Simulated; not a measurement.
What moves the field gradients of AgCl?

Cell of run 1: a structure deposited in the COD (listed for 8.6 GPa).

```
CELL_PARAMETERS angstrom
3.53000 0.00000 0.00000
0.00000 4.01100 0.00000
-0.97255 0.00000 5.15201
ATOMIC_POSITIONS crystal
Ag 0.15700 0.25000 0.21000
Ag 0.84300 0.75000 0.79000
Cl 0.30800 0.25000 0.70500
Cl 0.69200 0.75000 0.29500
```

Atoms are numbered from 1 in the order listed; like atoms form one site, named after its first atom.

Relaxed positions (PBE, cell held):

```
CELL_PARAMETERS angstrom
3.53000 0.00000 0.00000
0.00000 4.01100 0.00000
-0.97255 0.00000 5.15201
ATOMIC_POSITIONS crystal
Ag 0.13515 0.25000 0.20186
Ag 0.86485 0.75000 0.79814
Cl 0.33349 0.25000 0.72616
Cl 0.66651 0.75000 0.27384
```

All runs are DFT with the program (plane waves and PAW, scalar-relativistic unless spin–orbit coupling is named, Γ-centred meshes, Fermi–Dirac smearing where given) in this cell.

Run 1: PBE, atoms as given; 420 eV, 10×8×7 k-points, smearing 0.01 eV.
Run 2: r2SCAN, atoms as given; 500 eV, 10×8×7 k-points, smearing 0.01 eV.
Run 3: PBE, atoms relaxed; 420 eV, 10×8×7 k-points, smearing 0.01 eV.
Run 4: r2SCAN, at the relaxed atoms; 500 eV, 10×8×7 k-points, smearing 0.01 eV.
Run 5: r2SCAN, atoms relaxed; 500 eV, 10×8×7 k-points, smearing 0.01 eV.

| run | Ag V_zz (η) | Cl V_zz (η) |
| --- | --- | --- |
| 1 | 2.07 (0.08) | -4.19 (0.54) |
| 2 | 2.45 (0.16) | -3.79 (0.50) |
| 3 | ? | ? |
| 4 | 2.76 (0.15) | -3.51 (0.07) |
| 5 | 2.79 (0.17) | -3.52 (0.06) |

V_zz in 10²¹ V/m².

(1) Estimate the row of run 3.

Answers

(1) Ag: 2.33 (0.25); Cl: -3.91 (0.14). It lies nearest to run 4, from whose tensors on these sites it differs by 0.43 at most (largest principal value of the difference, on Ag). Taken one at a time, the positions of the atoms (as given or relaxed) move the tensors on these sites by up to 2.41 (largest principal value of the change, on Cl), the functional (r2SCAN with its higher cutoff) by 0.43 (Ag).

Without spin–orbit coupling (the program notes it for Ag) the gradients can shift by some per cent, and by up to a factor of two, as the program warns. Without spin–orbit coupling (the program notes it for Ag) the gradients can shift by some per cent, and by up to a factor of two, as the program warns. In runs 1, 2 the atoms aren't at the calculated equilibrium (largest force 0.88, 0.97 eV/Å). The cell isn't the equilibrium one in runs 1, 2, 3, 4, 5 (calculated pressure 10, 9, 10, 8, 8 GPa), and the entry's cell may itself be off.

Run times: 5 timed runs behind this (inputs of 4 atoms) took 18 s to 4.4 min of wall time each (median 55 s), on one thread of Arm Neoverse V2. Launch command: `dft run input.yaml --threads 1 --pin off --max-ram 3072MiB --backend cpu --events-out ev --progress --plain --runs-dir out`. The hosts were shared, and the program was a development build.
